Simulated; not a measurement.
GaP with Mn replacing Ga: do the settings matter for the field gradients?

This input was run with an electronic-structure code:

```yaml
crystal:
  lattice:
    - [0.0, 8.17575, 8.17575]
    - [8.17575, 0.0, 8.17575]
    - [8.17575, 8.17575, 0.0]
  atoms:
    - { symbol: Mn, position: [0.0001404571, 0.0001404571, -0.0001404571], spin: 3.0 }
    - { symbol: Ga, position: [-0.0008876721, -0.0008876721, 0.334348779] }
    - { symbol: Ga, position: [-0.0008876721, -0.0008876721, 0.6674265652] }
    - { symbol: Ga, position: [-0.0008855002, 0.3345302921, -0.0011059578] }
    - { symbol: Ga, position: [-0.0006452296, 0.3337414715, 0.333451879] }
    - { symbol: Ga, position: [-0.0008855002, 0.3345302921, 0.6674611659] }
    - { symbol: Ga, position: [-0.0008424058, 0.6677407757, -0.0011620528] }
    - { symbol: Ga, position: [-0.0008424058, 0.6677407757, 0.3342636829] }
    - { symbol: Ga, position: [-0.0002977622, 0.6668942734, 0.6667017444] }
    - { symbol: Ga, position: [0.3345302921, -0.0008855002, -0.0011059578] }
    - { symbol: Ga, position: [0.3337414715, -0.0006452296, 0.333451879] }
    - { symbol: Ga, position: [0.3345302921, -0.0008855002, 0.6674611659] }
    - { symbol: Ga, position: [0.3337330537, 0.3337330537, -0.00092189] }
    - { symbol: Ga, position: [0.3337330537, 0.3337330537, 0.3334557827] }
    - { symbol: Ga, position: [0.333834267, 0.333834267, 0.666165733] }
    - { symbol: Ga, position: [0.3345944964, 0.6677140085, -0.0011542524] }
    - { symbol: Ga, position: [0.3338583302, 0.6664162362, 0.3335881631] }
    - { symbol: Ga, position: [0.3338583302, 0.6664162362, 0.6661372706] }
    - { symbol: Ga, position: [0.6677407757, -0.0008424058, -0.0011620528] }
    - { symbol: Ga, position: [0.6677407757, -0.0008424058, 0.3342636829] }
    - { symbol: Ga, position: [0.6668942734, -0.0002977622, 0.6667017444] }
    - { symbol: Ga, position: [0.6677140085, 0.3345944964, -0.0011542524] }
    - { symbol: Ga, position: [0.6664162362, 0.3338583302, 0.3335881631] }
    - { symbol: Ga, position: [0.6664162362, 0.3338583302, 0.6661372706] }
    - { symbol: Ga, position: [0.6669593803, 0.6669593803, -0.0005713384] }
    - { symbol: Ga, position: [0.6664439676, 0.6664439676, 0.3335560324] }
    - { symbol: Ga, position: [0.6669593803, 0.6669593803, 0.6666525778] }
    - { symbol: P, position: [0.0812883282, 0.0812883282, 0.0811327142] }
    - { symbol: P, position: [0.0838852417, 0.0838852417, 0.4161147583] }
    - { symbol: P, position: [0.0812883282, 0.0812883282, 0.7562906293] }
    - { symbol: P, position: [0.0838764368, 0.4164045619, 0.08359444] }
    - { symbol: P, position: [0.0838764368, 0.4164045619, 0.4161245612] }
    - { symbol: P, position: [0.083983455, 0.4167132961, 0.7496516244] }
    - { symbol: P, position: [0.0813810006, 0.7565766016, 0.0810211989] }
    - { symbol: P, position: [0.0840067054, 0.7498752035, 0.4165163518] }
    - { symbol: P, position: [0.0840067054, 0.7498752035, 0.7496017393] }
    - { symbol: P, position: [0.4164045619, 0.0838764368, 0.08359444] }
    - { symbol: P, position: [0.4164045619, 0.0838764368, 0.4161245612] }
    - { symbol: P, position: [0.4167132961, 0.083983455, 0.7496516244] }
    - { symbol: P, position: [0.4164004866, 0.4164004866, 0.0835995134] }
    - { symbol: P, position: [0.4168492063, 0.4168492063, 0.4165971949] }
    - { symbol: P, position: [0.4168492063, 0.4168492063, 0.7497043925] }
    - { symbol: P, position: [0.4167761831, 0.7498791051, 0.0837373093] }
    - { symbol: P, position: [0.416875483, 0.7499819372, 0.4165712899] }
    - { symbol: P, position: [0.4167761831, 0.7498791051, 0.7496074025] }
    - { symbol: P, position: [0.7565766016, 0.0813810006, 0.0810211989] }
    - { symbol: P, position: [0.7498752035, 0.0840067054, 0.4165163518] }
    - { symbol: P, position: [0.7498752035, 0.0840067054, 0.7496017393] }
    - { symbol: P, position: [0.7498791051, 0.4167761831, 0.0837373093] }
    - { symbol: P, position: [0.7499819372, 0.416875483, 0.4165712899] }
    - { symbol: P, position: [0.7498791051, 0.4167761831, 0.7496074025] }
    - { symbol: P, position: [0.7499144482, 0.7499144482, 0.0837053132] }
    - { symbol: P, position: [0.7499144482, 0.7499144482, 0.4164657903] }
    - { symbol: P, position: [0.7501359875, 0.7501359875, 0.7498640125] }
magnetization:
  spin_polarized: true
total_charge: 1
kpoints:
  mp_grid: { grid: [2, 2, 2] }
scf:
  occupations: { method: fermi_dirac, width: 0.01 }
hamiltonian:
  xc: r2scan
  pseudopotentials: { kind: paw }
output:
  forces: true
  stress: true
  populations: true
  efg:
    quadrupole_moments_barn: { Mn: 0.33, Ga: 0.107 }
    contact_densities: true
  write_density: true
  write_potential: true
  elf: true
  volumetric_format: npy
```

```sh
dft run input.yaml --threads 4 --pin off --max-ram 10240MiB --backend cpu --events-out ev --progress --plain --runs-dir out
```

It converged. Of its output the block on the nuclei alone is shown, without the SCF iterations, energies, forces and stress (one atom of each set):

```
--- PAW observables at the nuclei: V_zz in 10²¹ V/m², potentials from the cell's mean, atoms counted from 1 ---
  atom   1  Mn V_zz =    +0.018309   η = 0.2900   by run symmetry: allowed   C_q = +0.1461 MHz
            electrostatic potential = -3026.566704 V   contact ρ = 87710.058913 e/Å³   contact ρ_s (e/Å³): all electrons -0.515054, valence +7.056589
  atom   2  Ga V_zz =    +2.036712   η = 0.5543   by run symmetry: allowed   C_q = +5.2695 MHz
            electrostatic potential = -4130.701199 V   contact ρ = 187244.379619 e/Å³   contact ρ_s (e/Å³): all electrons +0.780864, valence +0.761166
  atom   5  Ga V_zz =    -0.433951   η = 0.0034   by run symmetry: allowed   C_q = -1.1227 MHz
            electrostatic potential = -4130.759627 V   contact ρ = 187243.545498 e/Å³   contact ρ_s (e/Å³): all electrons +0.113085, valence +0.109445
  atom   9  Ga V_zz =    -0.316126   η = 0.0366   by run symmetry: allowed   C_q = -0.8179 MHz
            electrostatic potential = -4130.758279 V   contact ρ = 187243.721993 e/Å³   contact ρ_s (e/Å³): all electrons +0.173341, valence +0.172078
  atom  15  Ga V_zz =    +0.289796   η = 0.8302   by run symmetry: allowed   C_q = +0.7498 MHz
            electrostatic potential = -4130.791305 V   contact ρ = 187243.496576 e/Å³   contact ρ_s (e/Å³): all electrons +0.050712, valence +0.049733
  atom  17  Ga V_zz =    +0.288356   η = 0.8604   by run symmetry: allowed   C_q = +0.7460 MHz
            electrostatic potential = -4130.791326 V   contact ρ = 187243.496733 e/Å³   contact ρ_s (e/Å³): all electrons +0.050862, valence +0.049878
  atom  25  Ga V_zz =    -0.317979   η = 0.0131   by run symmetry: allowed   C_q = -0.8227 MHz
            electrostatic potential = -4130.758274 V   contact ρ = 187243.722039 e/Å³   contact ρ_s (e/Å³): all electrons +0.173356, valence +0.172094
  atom  28  P  V_zz =    -1.089642   η = 0.0010   by run symmetry: allowed
            electrostatic potential = -1493.982334 V   contact ρ = 15994.623366 e/Å³   contact ρ_s (e/Å³): all electrons -0.258852, valence -0.117753
  atom  29  P  V_zz =    +1.448231   η = 0.1823   by run symmetry: allowed
            electrostatic potential = -1493.999169 V   contact ρ = 15993.793167 e/Å³   contact ρ_s (e/Å³): all electrons +0.094159, valence +0.121894
  atom  33  P  V_zz =    -0.324019   η = 0.1147   by run symmetry: allowed
            electrostatic potential = -1494.124850 V   contact ρ = 15993.301054 e/Å³   contact ρ_s (e/Å³): all electrons +0.003661, valence +0.012421
  atom  41  P  V_zz =    +0.151378   η = 0.0107   by run symmetry: allowed
            electrostatic potential = -1494.164583 V   contact ρ = 15993.194035 e/Å³   contact ρ_s (e/Å³): all electrons -0.008072, valence -0.002093
  atom  54  P  V_zz =    -0.004368   η = 0.1351   by run symmetry: allowed
            electrostatic potential = -1494.139665 V   contact ρ = 15993.236043 e/Å³   contact ρ_s (e/Å³): all electrons -0.010171, valence -0.000743
```

Q: Can these gradients be trusted, and how do they compare with a run on standard settings?

A: As results of these settings, within the limits told below. Against the standard input the change is `hamiltonian.xc`: pbe → r2scan. A site carries the number of its first atom; V_zz in 10²¹ V/m².

| site | atom | V_zz standard | η standard | V_zz here | η here |
| --- | --- | --- | --- | --- | --- |
| Mn | 1 | 0.013 | 0.33 | 0.018 | 0.29 |
| Ga2 | 2 | 2.10 | 0.54 | 2.04 | 0.55 |
| Ga5 | 5 | -0.43 | 0.01 | -0.43 | 0.00 |
| Ga9 | 9 | -0.34 | 0.03 | -0.32 | 0.04 |
| Ga15 | 15 | 0.28 | 0.85 | 0.29 | 0.83 |
| Ga17 | 17 | 0.28 | 0.89 | 0.29 | 0.86 |
| Ga25 | 25 | -0.34 | 0.01 | -0.32 | 0.01 |
| P28 | 28 | -1.03 | 0.00 | -1.09 | 0.00 |
| P29 | 29 | 1.52 | 0.17 | 1.45 | 0.18 |
| P33 | 33 | -0.34 | 0.02 | -0.32 | 0.11 |
| P41 | 41 | 0.14 | 0.01 | 0.15 | 0.01 |

The largest change of V_zz is on P29, from 1.52 to 1.45. In per cent, |V_zz| changes by -3 on Ga (all sites that start above 2). Other sites with |V_zz| of 0.02 or less aren't listed. The cutoff that the program takes moves with it, from 420 to 500 eV. At these positions, which the reference run relaxed to, the changed run has forces up to 0.5 eV/Å, so its atoms aren't at their own equilibrium. The absolute magnetisation of the cell goes from 4.1 to 4.9 μB. New warnings: slots ram shed, stability check not made.

On the reference run: The defect repeats with the cell of 54 atoms, so it feels its images: sites between two images don't show the values beside a lone defect, and zeros or small values of η there can come from the images' arrangement. The centre was started off its lattice site, so that it could distort. A uniform background compensates the cell's charge. The defect cell has no gap above 0.1 eV on its mesh, so the values can hang on the smearing and the k-mesh.

Timing: of two timed runs behind this (inputs of 54 atoms), the shorter took 7.2 min of wall time and the longer 9.9 min, on 4 threads of Arm Neoverse V1 or Arm Neoverse V2. The hosts were shared with other jobs. The program was a development build.
